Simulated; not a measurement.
**ZrVF$_{6}$: relaxation**

input.yaml:

```yaml
crystal:
  lattice:
    - [0.0, 4.119026, 4.119026]
    - [4.119026, 0.0, 4.119026]
    - [4.119026, 4.119026, 0.0]
  atoms:
    - { symbol: F, position: [0.24575, 0.75425, 0.24575] }
    - { symbol: F, position: [0.24575, 0.75425, 0.75425] }
    - { symbol: F, position: [0.75425, 0.24575, 0.75425] }
    - { symbol: F, position: [0.75425, 0.24575, 0.24575] }
    - { symbol: F, position: [0.24575, 0.24575, 0.75425] }
    - { symbol: F, position: [0.75425, 0.75425, 0.24575] }
    - { symbol: Zr, position: [0.0, 0.0, 0.0] }
    - { symbol: V, position: [0.5, 0.5, 0.5] }
  symmetry: { tolerance: 0.0003 }
kpoints:
  mp_grid: { grid: [7, 7, 7], shift: [0, 0, 0] }
magnetization:
  spin_polarized: false
scf:
  occupations: { method: fermi_dirac }
  lower_state_search: "off"
hamiltonian:
  pseudopotentials: { kind: paw }
  xc: r2scan
basis:
  ecutwfc: 500
  fft_grid_basis: typed
relax:
  max_steps: 80
  cell: { p_target: 0.0 }
  f_tol: 0.03
output:
  forces: true
  stress: true
  eigenvalues: true
  bader: true
  populations: true
  elf: true
  write_potential: true
  volumetric_format: npy
  dos:
    e_range: [-12, 8]
    de: 0.05
    projected: { site_lists: { F: [F], V: [V], Zr: [Zr] } }
  write_density: true
checkpoint:
  read: saved_state
```

The command:

```bash
dft run input.yaml --threads 2 --pin off --max-ram 2560MiB --backend cpu --events-out ev --progress --plain --runs-dir out
```

Origin of the cell: a database entry, scaled a little.

The smearing width isn't typed, so it takes its default of 0.1 eV.

The saved state is a converged single point of the same cell.

Steps («new basis» is an SCF on plane waves selected anew at the same cell):

```json
{"step": "1", "ΔF (meV/atom)": "0.0", "max force component (eV/Å)": "0.758", "P (GPa)": "-3.55", "volume (Å³)": "139.77", "SCF iterations": "6", "step was": "accepted"}
{"step": "2", "ΔF (meV/atom)": "-23.5", "max force component (eV/Å)": "0.541", "P (GPa)": "-1.87", "volume (Å³)": "134.95", "SCF iterations": "7", "step was": "accepted"}
{"step": "3", "ΔF (meV/atom)": "-34.4", "max force component (eV/Å)": "0.141", "P (GPa)": "1.28", "volume (Å³)": "128.34", "SCF iterations": "7", "step was": "accepted"}
{"step": "4", "ΔF (meV/atom)": "-35.5", "max force component (eV/Å)": "0.014", "P (GPa)": "-0.25", "volume (Å³)": "130.61", "SCF iterations": "7", "step was": "accepted"}
{"step": "5", "ΔF (meV/atom)": "-35.6", "max force component (eV/Å)": "0.002", "P (GPa)": "-0.01", "volume (Å³)": "130.26", "SCF iterations": "6", "step was": "accepted"}
{"step": "6", "ΔF (meV/atom)": "-34.5", "max force component (eV/Å)": "0.002", "P (GPa)": "0.03", "volume (Å³)": "130.26", "SCF iterations": "7", "step was": "new basis"}
```

Step 1, with forces in eV/Å:

```xyz
8
Lattice="0.000 4.119 4.119 4.119 0.000 4.119 4.119 4.119 0.000" Properties=species:S:1:pos:R:3:forces:R:3 pbc="T T T" step=1
F     4.119    2.025    4.119    0.000    0.758    0.000
F     6.214    4.119    4.119   -0.758    0.000    0.000
F     4.119    6.214    4.119    0.000   -0.758    0.000
F     2.025    4.119    4.119    0.758    0.000    0.000
F     4.119    4.119    2.025    0.000    0.000    0.758
F     4.119    4.119    6.214    0.000    0.000   -0.758
Zr    0.000    0.000    0.000    0.000    0.000    0.000
V     4.119    4.119    4.119    0.000    0.000    0.000
```

Step 2, with forces in eV/Å:

```xyz
8
Lattice="0.000 4.071 4.071 4.071 0.000 4.071 4.071 4.071 0.000" Properties=species:S:1:pos:R:3:forces:R:3 pbc="T T T" step=2
F     4.071    2.027    4.071    0.000    0.541    0.000
F     6.116    4.071    4.071   -0.541    0.000    0.000
F     4.071    6.116    4.071    0.000   -0.541    0.000
F     2.027    4.071    4.071    0.541    0.000    0.000
F     4.071    4.071    2.027    0.000    0.000    0.541
F     4.071    4.071    6.116    0.000    0.000   -0.541
Zr    0.000    0.000    0.000    0.000    0.000    0.000
V     4.071    4.071    4.071    0.000    0.000    0.000
```

Step 3, with forces in eV/Å:

```xyz
8
Lattice="0.000 4.004 4.004 4.004 0.000 4.004 4.004 4.004 0.000" Properties=species:S:1:pos:R:3:forces:R:3 pbc="T T T" step=3
F     4.004    2.040    4.004    0.000   -0.141    0.000
F     5.967    4.004    4.004    0.141    0.000    0.000
F     4.004    5.967    4.004    0.000    0.141    0.000
F     2.040    4.004    4.004   -0.141    0.000    0.000
F     4.004    4.004    2.040    0.000    0.000   -0.141
F     4.004    4.004    5.967    0.000    0.000    0.141
Zr    0.000    0.000    0.000    0.000    0.000    0.000
V     4.004    4.004    4.004    0.000    0.000    0.000
```

Step 4, with forces in eV/Å:

```xyz
8
Lattice="0.000 4.027 4.027 4.027 0.000 4.027 4.027 4.027 0.000" Properties=species:S:1:pos:R:3:forces:R:3 pbc="T T T" step=4
F     4.027    2.041    4.027    0.000    0.014    0.000
F     6.013    4.027    4.027   -0.014    0.000    0.000
F     4.027    6.013    4.027    0.000   -0.014    0.000
F     2.041    4.027    4.027    0.014    0.000    0.000
F     4.027    4.027    2.041    0.000    0.000    0.014
F     4.027    4.027    6.013    0.000    0.000   -0.014
Zr    0.000    0.000    0.000    0.000    0.000    0.000
V     4.027    4.027    4.027    0.000    0.000    0.000
```

Step 6, with forces in eV/Å:

```xyz
8
Lattice="0.000 4.023 4.023 4.023 0.000 4.023 4.023 4.023 0.000" Properties=species:S:1:pos:R:3:forces:R:3 pbc="T T T" step=6
F     4.023    2.040    4.023    0.000    0.002    0.000
F     6.007    4.023    4.023   -0.002    0.000    0.000
F     4.023    6.007    4.023    0.000   -0.002    0.000
F     2.040    4.023    4.023    0.002    0.000    0.000
F     4.023    4.023    2.040    0.000    0.000    0.002
F     4.023    4.023    6.007    0.000    0.000   -0.002
Zr    0.000    0.000    0.000    0.000    0.000    0.000
V     4.023    4.023    4.023    0.000    0.000    0.000
```

```yaml
Free_energy_lowered_by: 34.5 meV/atom
Volume_change: -6.80 %
Final_pressure: 0.03 GPa
Relaxation_steps_listed: 6
Formation_energy_elements_under_the_same_functional_gases_as_molecules_uncorrected: -3.360 eV/atom
```

Caveats: no spin polarisation, so a magnetic state may lie lower; the relaxation held the start's symmetry, so the end may be a saddle point.

The run took 150 s of wall time on 2 CPU thread(s) of a shared host, from a saved density.
